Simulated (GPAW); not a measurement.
# BeSe (F-43m) in GPAW: piezoelectric tensor with PBE+D4

Aim: the piezoelectric tensor of BeSe with PBE+D4.

All numbers are computed with GPAW 26.7.0; they aren't measurements. Logs are shortened: lines on timing, memory, paths and dates and some standing lists are left out, and cuts for length are marked. The log counts tension as positive stress, the text compression.

## (1) The structure

Symmetry: F-43m, No. 216, cubic system. The conventional cell has a = 5.070 Å, b = 5.070 Å, c = 5.070 Å, α = 90.00°, β = 90.00°, γ = 90.00°. Se (site symmetry -43m) is surrounded by 4 Be at 2.20 Å. Around Be (site symmetry -43m) lie 4 Se at 2.20 Å.

## (2) Piezoelectric tensor, PBE+D4, 16.29 Å³/atom

Input file run.py:

```python
import json
import numpy as np
import spglib
from ase.calculators.mixing import SumCalculator
from ase.constraints import FixSymmetry
from ase.filters import FrechetCellFilter
from ase.io import write
from ase.optimize import BFGS
from ase.spacegroup import crystal
from ase.stress import full_3x3_to_voigt_6_stress, voigt_6_to_full_3x3_strain
from contextlib import redirect_stdout
from dftd4.ase import DFTD4
from io import StringIO
from gpaw import GPAW, PW
from gpaw.berryphase import polarization_phase

# Se 4c
# Be 4a
atoms = crystal(['Se', 'Be'],
                basis=[[0.25, 0.25, 0.25],
                       [0.0, 0.0, 0.0]],
                spacegroup=216, setting=1,  # F-43m
                cellpar=[5.07, 5.07, 5.07, 90.0, 90.0, 90.0],
                primitive_cell=True)

calc = GPAW(mode=PW(800),
            xc='PBE',
            kpts={'size': (6, 6, 6), 'gamma': True},
            occupations={'name': 'fermi-dirac', 'width': 0.01},
            nbands=11,
            convergence={'density': 1e-06, 'eigenstates': 1e-09},
            maxiter=150,
            symmetry={'tolerance': 0.001},
            txt='gpaw.txt')
atoms.calc = SumCalculator([calc, DFTD4(method='pbe')])
atoms.set_constraint(FixSymmetry(atoms))
BFGS(FrechetCellFilter(atoms), trajectory='relax.traj', logfile='-').run(fmax=0.005, steps=40)
atoms.set_constraint()
energy = atoms.get_potential_energy()
forces = atoms.get_forces()
stress = atoms.get_stress()
calc.write('gs.gpw')
write('result.traj', atoms)
print('Cell:', atoms.cell.cellpar().round(4))
print(atoms.get_scaled_positions().round(5))

cell = atoms.cell[:].T
dataset = spglib.get_symmetry((atoms.cell[:], atoms.get_scaled_positions(), atoms.numbers), symprec=1e-4)
rotations = [cell @ w @ np.linalg.inv(cell) for w in dataset['rotations']]

def phase(a, name):
    c = GPAW(mode=PW(680),
             xc='PBE',
             kpts={'size': (6, 6, 6), 'gamma': True},
             occupations={'name': 'fermi-dirac', 'width': 0.01},
             nbands=11,
             convergence={'density': 1e-06, 'eigenstates': 1e-09},
             maxiter=150,
             symmetry='off',
             txt=name + '.txt')
    b = a.copy()
    b.calc = c
    b.get_potential_energy()
    with redirect_stdout(StringIO()):
        return polarization_phase(calc=c)['phase_c']

strains, rows = [], {'clamped': [], 'relaxed': []}
for v in [0, 3]:
    phases = {'clamped': [], 'relaxed': []}
    for e in (-0.01, 0.01):
        voigt = np.zeros(6)
        voigt[v] = e
        F = voigt_6_to_full_3x3_strain(voigt)
        a = atoms.copy()
        a.set_cell(atoms.cell[:] @ F, scale_atoms=True)
        phases['clamped'].append(phase(a, f'clamped-{v}{e:+.3f}'))
        c = GPAW(mode=PW(680),
                 xc='PBE',
                 kpts={'size': (6, 6, 6), 'gamma': True},
                 occupations={'name': 'fermi-dirac', 'width': 0.01},
                 nbands=11,
                 convergence={'density': 1e-06, 'eigenstates': 1e-09},
                 maxiter=150,
                 symmetry={'tolerance': 0.001},
                 txt=f'relax-{v}{e:+.3f}.txt')
        a.calc = SumCalculator([c, DFTD4(method='pbe')])
        BFGS(a, logfile=None).run(fmax=0.002, steps=30)
        phases['relaxed'].append(phase(a, f'relaxed-{v}{e:+.3f}'))
    for key, (lo, hi) in phases.items():
        dphi = (hi - lo + np.pi) % (2 * np.pi) - np.pi
        dP = dphi @ atoms.cell[:] / (2 * np.pi * atoms.get_volume()) * 16.021766  # C/m^2
        print(v, key, (dP / (2 * 0.01)).round(4), flush=True)
        rows[key] += [R @ dP for R in rotations]
    strains += [full_3x3_to_voigt_6_stress(R @ (2 * (F - np.eye(3))) @ R.T) * [1, 1, 1, 2, 2, 2] for R in rotations]

result = {key: np.linalg.lstsq(np.array(strains), np.array(P), rcond=None)[0].T for key, P in rows.items()}
for key, e_iv in result.items():
    print(f'Piezoelectric tensor, {key} ions (C/m^2):')
    print(e_iv.round(3))
json.dump({key: e_iv.tolist() for key, e_iv in result.items()}, open('piezo.json', 'w'))
```

Potentials or basis: GPAW PAW data sets (gpaw-data 1.2.1), pw.

Run with:

```bash
$ OMP_NUM_THREADS=1 python run.py
```

gpaw.txt:

```text
__  _  _
 | _ |_)|_||  |
 |__||  | ||/\| - 26.7.0

Input parameters:
  mode=PW(ecut=800.0),
  convergence={'density': 1e-06, 'eigenstates': 1e-09},
  kpts=MonkhorstPack(size=(6, 6, 6), gamma=True),
  maxiter=150,
  nbands=11,
  occupations=Occupations(name='fermi-dirac', width=0.01),
  symmetry=Symmetry(tolerance=0.001),
  xc=XC(name='PBE')

Diagonalizing LCAO Hamiltonian
Converting LCAO to pw mode

           Se

       Be

Atoms  # Å, Bohr magnetons
|   | symbol |        x |        y |        z |    initial magnetic moments |
|---|--------|----------|----------|----------|-----------------------------|
| 0 |     Se | 1.267500 | 1.267500 | 1.267500 | ( 0.0000,  0.0000,  0.0000) |
| 1 |     Be | 0.000000 | 0.000000 | 0.000000 | ( 0.0000,  0.0000,  0.0000) |

Unit cell  # Å
| periodic |        x |        y |        z |  lengths |    angles |
|----------|----------|----------|----------|----------|-----------|
|      yes | 0.000000 | 2.535000 | 2.535000 | 3.585031 | 60.000000 |
|      yes | 2.535000 | 0.000000 | 2.535000 | 3.585031 | 60.000000 |
|      yes | 2.535000 | 2.535000 | 0.000000 | 3.585031 | 60.000000 |

Number of symmetries: 24
Symmetry operations  # r_c * U_cc + t_c -> r_c
|    | kind |            matrix            |
|----|------|------------------------------|
|  0 |  E   |  1, 0, 0,  0, 1, 0,  0, 0, 1 |
|  1 |  σ   |  1, 0, 0,  0, 0, 1,  0, 1, 0 |
|  2 |  σ   |  1, 0,-1,  0, 1,-1,  0, 0,-1 |
|  3 |  C3  |  1, 0,-1,  0, 0,-1,  0, 1,-1 |
|  4 |  C3  |  1,-1, 0,  0,-1, 1,  0,-1, 0 |
|  5 |  σ   |  1,-1, 0,  0,-1, 0,  0,-1, 1 |
|  6 |  σ   |  0, 1, 0,  1, 0, 0,  0, 0, 1 |
|  7 |  C3  |  0, 1, 0,  0, 0, 1,  1, 0, 0 |
[... 200 lines left out ...]
Stress tensor  # eV/Ang^3
|         x |         y |         z |
|-----------|-----------|-----------|
| -0.037353 |  0.000000 | -0.000000 |
|  0.000000 | -0.037353 |  0.000000 |
| -0.000000 |  0.000000 | -0.037353 |

Forces  # eV/Ang
|       x |       y |       z |
|---------|---------|---------|
| 0.00000 | 0.00000 | 0.00000 |  # Se   0
| 0.00000 | 0.00000 | 0.00000 |  # Be   1

Interpolating wave functions to new cell

           Se

       Be

Atoms  # Å, Bohr magnetons
|   | symbol |         x |         y |         z |    initial magnetic moments |
|---|--------|-----------|-----------|-----------|-----------------------------|
| 0 |     Se |  1.270554 |  1.270554 |  1.270554 | ( 0.0000,  0.0000,  0.0000) |
| 1 |     Be | -0.000000 | -0.000000 | -0.000000 | ( 0.0000,  0.0000,  0.0000) |
[... 218 lines left out ...]
Stress tensor  # eV/Ang^3
|         x |         y |         z |
|-----------|-----------|-----------|
| -0.032998 |  0.000000 |  0.000000 |
|  0.000000 | -0.032998 |  0.000000 |
|  0.000000 |  0.000000 | -0.032998 |

Forces  # eV/Ang
|        x |        y |        z |
|----------|----------|----------|
| -0.00000 | -0.00000 | -0.00000 |  # Se   0
| -0.00000 |  0.00000 | -0.00000 |  # Be   1

Interpolating wave functions to new cell

           Se

       Be

Atoms  # Å, Bohr magnetons
|   | symbol |         x |         y |         z |    initial magnetic moments |
|---|--------|-----------|-----------|-----------|-----------------------------|
| 0 |     Se |  1.283220 |  1.283220 |  1.283220 | ( 0.0000,  0.0000,  0.0000) |
| 1 |     Be | -0.000000 | -0.000000 | -0.000000 | ( 0.0000,  0.0000,  0.0000) |
[... 218 lines left out ...]
Stress tensor  # eV/Ang^3
|         x |         y |         z |
|-----------|-----------|-----------|
| -0.016229 |  0.000000 |  0.000000 |
|  0.000000 | -0.016229 |  0.000000 |
|  0.000000 |  0.000000 | -0.016229 |

Forces  # eV/Ang
|       x |        y |        z |
|---------|----------|----------|
| 0.00000 | -0.00000 | -0.00000 |  # Se   0
| 0.00000 |  0.00000 |  0.00000 |  # Be   1

Interpolating wave functions to new cell

           Se

       Be

Atoms  # Å, Bohr magnetons
|   | symbol |         x |         y |         z |    initial magnetic moments |
|---|--------|-----------|-----------|-----------|-----------------------------|
| 0 |     Se |  1.283659 |  1.283659 |  1.283659 | ( 0.0000,  0.0000,  0.0000) |
| 1 |     Be | -0.000000 | -0.000000 | -0.000000 | ( 0.0000,  0.0000,  0.0000) |
[... 165 lines left out ...]
SCF iterations
|iter     | |      energy | eigst |  dens |
|---------|-|-------------|-------|-------|
|iter:   1| |   -8.778404 | -4.53 |       |
|iter:   2| |   -8.778399 | -7.19 | -3.01 |
|iter:   3| |   -8.778371c| -5.91 | -3.06 |
|iter:   4| |   -8.778371c| -7.36 | -3.85 |
|iter:   5| |   -8.778370c| -8.04 | -4.28 |
|iter:   6| |   -8.778370c| -9.39c| -4.96 |
|iter:   7| |   -8.778370c|-10.36c| -5.89 |
|iter:   8| |   -8.778370c|-10.86c| -6.52c|

Converged in 8 steps
Energy contributions relative to reference atoms: (reference = -66501.717104)

Energy contributions:
  Kinetic:          14.656134
  Coulomb:         -13.251700
  Zero:             -0.063088
  External:          0.000000
  Xc:              -10.119717
  Entropy:          -0.000000
  Spinorbit:         0.000000
  ----------------------------
  Free energy:      -8.778370
  Extrapolated:     -8.778370
[... 26 lines left out ...]
Stress tensor  # eV/Ang^3
|         x |         y |         z |
|-----------|-----------|-----------|
| -0.015683 |  0.000000 |  0.000000 |
|  0.000000 | -0.015683 |  0.000000 |
|  0.000000 |  0.000000 | -0.015683 |

Forces  # eV/Ang
|       x |        y |       z |
|---------|----------|---------|
| 0.00000 | -0.00000 | 0.00000 |  # Se   0
| 0.00000 |  0.00000 | 0.00000 |  # Be   1

# Writing to gs.gpw (mode='')
```

Run time: 8.3 min. Hardware: 1 thread of Intel Xeon Platinum 8375C at 2.90GHz (Ice Lake), shared host; peak memory 0.79 GiB.

Results:

```yaml
Free_energy: -9.3332 eV
Relaxed_volume: 16.92 Å³/atom
Relaxed_cell: a = 3.631 Å, b = 3.631 Å, c = 3.631 Å, α = 60.00°, β = 60.00°, γ = 60.00°
Space_group_after_relaxing_to_0.05_Å: F-43m (No. 216)
Pressure_after_relaxing: 0.0 GPa
Band_gap_on_the_k_mesh: 2.61 eV, indirect (least direct gap 4.41 eV)
Dispersion_energy_per_atom: -0.277 eV
```

Caveat: the k mesh is coarse; the cutoff is short for stress and forces, so pressures can be off by a GPa or more; the density grid can change from cell to cell, which puts small steps into energies and stress.
